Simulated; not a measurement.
Crystal: ZrO2.

```
Zr O
1.0
     5.42060    0.00000    0.00000
    -1.93807    5.06841    0.00000
    -1.70992   -2.48582    4.88659
Zr O
3 6
Direct
  0.50000 0.00000 0.00000
  0.68254 0.81711 0.49966
  0.31746 0.18289 0.50034
  0.32644 0.82661 0.23045
  0.87397 0.03165 0.28554
  0.46460 0.62533 0.71211
  0.12603 0.96835 0.71446
  0.53540 0.37467 0.28789
  0.67356 0.17339 0.76955
```

The cell comes from a database or a generator and needn't be the stable form of this composition.

Base run:

| Item | Value |
| --- | --- |
| Program | unnamed code |
| Functional | PBE |
| Potentials or basis | built-in PAW |
| Cutoff | 420 eV (not typed: the program's choice for these potentials) |
| k mesh | 6 × 6 × 6 |
| Occupations | fermi-dirac, width 0.05 eV |
| Spin | no spin polarisation |
| Hubbard terms | Zr d U = 1 eV |

Its results: band gap on the k mesh 4.23 eV, indirect (least direct gap 4.62 eV); pressure 3.2 GPa; largest force 0.179 eV/Å.

Task: The run is repeated on the same cell with these changes: functional from PBE to r2SCAN; cutoff from 420 eV (not typed: the program's choice for these potentials) to 500 eV (not typed: the program's choice for these potentials). What comes out?

Result: Band gap on the k mesh 4.77 eV, indirect (least direct gap 5.17 eV); pressure 0.6 GPa; largest force 0.040 eV/Å.

r2SCAN gives the wider gap, since meta-GGAs in the generalised Kohn-Sham scheme recover part of the derivative discontinuity.

Caveats: the PAW data sets come from PBE, with cores solved anew for the run's functional, which leaves a small shift of forces and pressure (some runs).

Wall time of the runs with 9 atoms in the input: PBE+U band structure, 18 s on 4 threads of Arm Neoverse V2; r2SCAN+U band structure, 39 s on 4 threads of Arm Neoverse V1. Launch command: `dft run input.yaml --threads 4 --pin off --max-ram 11264MiB --backend cpu --events-out ev --progress --plain --runs-dir out`. The times give a sense of scale, and aren't a controlled comparison. The hosts were shared, and the program was a development build.
